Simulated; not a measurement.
This is a single-point calculation with a plane-wave code on GaAs (P6_3mc) from a database structure; the level of theory is LDA. Cell and atoms come from a relaxation with r2SCAN.

```yaml
crystal:
  lattice:
    - [3.9949088587, 0.0, 0.0]
    - [-1.9974544294, 3.4596925574, 0.0]
    - [0.0, 0.0, 6.5830333694]
  atoms:
    - { symbol: Ga, position: [0.3333333333, 0.6666666667, 1.00004648] }
    - { symbol: Ga, position: [0.6666666667, 0.3333333333, 0.50004648] }
    - { symbol: As, position: [0.3333333333, 0.6666666667, 0.37395352] }
    - { symbol: As, position: [0.6666666667, 0.3333333333, 0.87395352] }
kpoints:
  mp_grid: { grid: [12, 12, 4] }
  band_path:
    path:
      - [0.0, 0.0, 0.0]
      - [0.5, 0.0, 0.0]
      - [0.3333333333, 0.3333333333, 0.0]
      - [0.0, 0.0, 0.5]
      - [0.5, 0.0, 0.5]
      - [0.3333333333, 0.3333333333, 0.5]
    npoints: 1
hamiltonian:
  xc: lda
scf:
  occupations: { method: fixed }
  n_extra_bands: 5
output:
  forces: true
  stress: true
  eigenvalues: true
```

The output follows, shortened, with numbered blanks.
```
scf.n_extra_bands = 5 over 28 filled bands (N_el = 56.0): the run solves 33 bands
Pseudopotential: Ga, paw, valence charge 13, recommended cutoff 420 eV (normal)
Pseudopotential: As, paw, valence charge 15, recommended cutoff 420 eV (normal)
Functional definition: SPW92
Crystal: 4 atoms, lattice volume = 90.985 Å³
Basis set: ecut = 420 eV, 1763 PW (Γ)
Symmetry: 12 space group operations
Space group: P63mc (ITA 186)
k-points: 57 of 576 (time reversal used)
SCF 1 converged in 7 iterations: F = -16962.526293 eV  dr2 = 1.86e-8
Free energy (F): -16962.526293 eV
[1]
--- Per-component energies (eV) ---
  E_band       = -652.177697
  E_kinetic    = 440.030096
  E_local      = -7888.570048
  E_nonlocal   = -477.063886
  E_hartree    = 3962.526808
  E_xc         = -295.558615
  E_vxc        = -276.424036
  E_paw        = -7333.706213
  E_vpaw       = -375.200725
  E_ewald      = -5377.791592
  E_core_change = 7.607420
--- Forces (eV/Å), atoms counted from 1 ---
[2]
--- Stress (GPa, compression-positive) ---
       -2.398463       0.000000       0.000000
        0.000000      -2.398463       0.000000
        0.000000       0.000000      -2.311388
  P = ⅓ Tr σ = -2.3694 GPa (-23.694 kbar)
--- Band table (eV; the first three rows and the last of 57) ---
[3]
```

The rows of the band table are 0: (0, 0, 0) = Γ, 1: (0, 0, 1/4), 2: (0, 0, -1/2) = A, 56: (1/3, 1/3, -1/2) = H.

**Question.** Fill in the blanks. They hold the Fermi energy and the band table, the forces.

**Answer.**
```
[1]
Fermi energy:    7.872446 eV
[2]
  atom   1  Ga      0.00000      0.00000    -0.01261
  atom   2  Ga      0.00000      0.00000    -0.01261
  atom   3  As      0.00000      0.00000      0.01261
  atom   4  As      0.00000      0.00000      0.01261
[3]
  k-point 0: bands = […, 1.1107, 6.6215, 6.6215, 7.6826, 7.8724, 7.8724, 8.1126, 8.4255, 11.3028, 11.3028, …]
  k-point 1: bands = […, 1.8427, 5.6653, 6.7670, 6.7670, 7.6356, 7.6356, 8.6216, 9.4642, 11.5394, 11.5394, …]
  k-point 2: bands = […, 3.5434, 3.5434, 7.1591, 7.1591, 7.1591, 7.1591, 9.1566, 9.1566, 12.1247, 12.1247, …]
  k-point 56: bands = […, 1.0883, 1.0883, 4.0030, 4.0030, 6.1224, 6.1224, 9.8151, 9.8151, 12.5062, 12.5062, …]
```
Only the leading digits can be foreseen; the rest is this run's record.

Command: `dft run input.yaml --threads 2 --pin off --max-ram 2211MiB --backend cpu --events-out ev --progress --plain --runs-dir out`. It took 15 s on 2 threads of Arm Neoverse N1, with other jobs on the host, load about 0.1 per core; peak host memory 0.39 GiB.

The values are computed, spin-unpolarised, and not measurements.

Spin-orbit coupling is left out.
